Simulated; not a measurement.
CO2 with Se replacing O: field gradients at two levels of theory

Cell: a supercell of CO2 (space group Pna2_1) built from a computed structure from the Materials Project (it need not be an observed phase), with the ions relaxed around the defect (PBE).

```
C Se O
1.0
     0.00000    3.76682    5.58326
    10.99467    0.00000    5.58326
    10.99467    3.76682    0.00000
C Se O
8 1 15
Direct
  0.72515 0.39380 0.26384
  0.23589 0.84697 0.81410
  0.59542 0.97088 0.36740
  0.13028 0.52820 0.82194
  0.13497 0.45883 0.42165
  0.63816 0.95904 0.92497
  0.19741 0.88132 0.23878
  0.73551 0.39097 0.73171
  0.89095 0.21393 0.30552
  0.30391 0.70185 0.86989
  0.46385 0.01510 0.41540
  0.96697 0.67116 0.74567
  0.16578 0.39873 0.56795
  0.62884 0.91028 0.06557
  0.14572 0.89721 0.13314
  0.67099 0.38882 0.64698
  0.61256 0.51575 0.23654
  0.16890 0.99117 0.75967
  0.72691 0.92626 0.31940
  0.29358 0.38506 0.89787
  0.10366 0.51954 0.27509
  0.64808 0.00734 0.78477
  0.24872 0.86554 0.34467
  0.79978 0.39426 0.81548
```

Sites (sets of like atoms) are named by element and the number of their first atom in this list.

First run. All values are calculated (DFT, PBE, plane waves and PAW, scalar-relativistic, 420 eV cutoff, Γ-centred 3×3×3 k-points, Fermi–Dirac smearing 0.01 eV), not measured.

| site | atom | V_zz (10²¹ V/m²) | η |
| --- | --- | --- | --- |
| C1 | 1 | -3.43 | 0.01 |
| C2 | 2 | -2.89 | 0.01 |
| C3 | 3 | -2.90 | 0.01 |
| C4 | 4 | -2.91 | 0.01 |
| C5 | 5 | -2.92 | 0.01 |
| C6 | 6 | -2.91 | 0.02 |
| C7 | 7 | -2.92 | 0.01 |
| C8 | 8 | -2.91 | 0.02 |
| Se | 9 | 47.5 | 0.00 |
| O10 | 10 | 7.07 | 0.03 |
| O12 | 12 | 6.96 | 0.03 |
| O15 | 15 | 6.91 | 0.04 |
| O17 | 17 | 2.59 | 0.05 |
| O23 | 23 | 7.30 | 0.03 |

Second run. The same atoms and settings, except that the functional is r2SCAN and the cutoff is 500 eV.

Q: What does the second run give?

A: 

```
site  atom   V_zz     η  change of V_zz
  C1     1  -3.94  0.01           -0.51
  C2     2  -3.51  0.01           -0.62
  C3     3  -3.52  0.01           -0.62
  C4     4  -3.53  0.01           -0.62
  C5     5  -3.54  0.01           -0.62
  C6     6  -3.54  0.01           -0.63
  C7     7  -3.54  0.01           -0.62
  C8     8  -3.53  0.01           -0.62
  Se     9   49.3  0.00           +1.86
 O10    10   7.64  0.03           +0.57
 O12    12   7.54  0.03           +0.58
 O15    15   7.49  0.04           +0.58
 O17    17   2.93  0.05           +0.34
 O23    23   7.86  0.03           +0.56
```

The largest change of V_zz is on Se, from 47.5 to 49.3. In per cent, |V_zz| changes by +15 to +21 on C, +4 on Se, +8 to +13 on O (all sites that start above 0.5). The table leaves out 10 of the 24 sites, with |V_zz| up to 7.86; their tensors move by 0.58 at most along any direction. The statements above cover all sites.

The defect repeats with the cell of 24 atoms, so it feels its images: sites between two images don't show the values beside a lone defect, and zeros or small values of η there can come from the images' arrangement. C and O carry a gradient in the pure host already, so the values there aren't the defect's effect alone.

Time and hardware: of two timed runs behind this (inputs of 24 atoms), the shorter took 1.7 min of wall time and the longer 8.4 min, on one thread of Intel Xeon 6975P-C (Granite Rapids). Launch command: `dft run input.yaml --threads 1 --pin off --max-ram 3072MiB --backend cpu --events-out ev --progress --plain --runs-dir out`. The machines were shared, and the program was a development build.
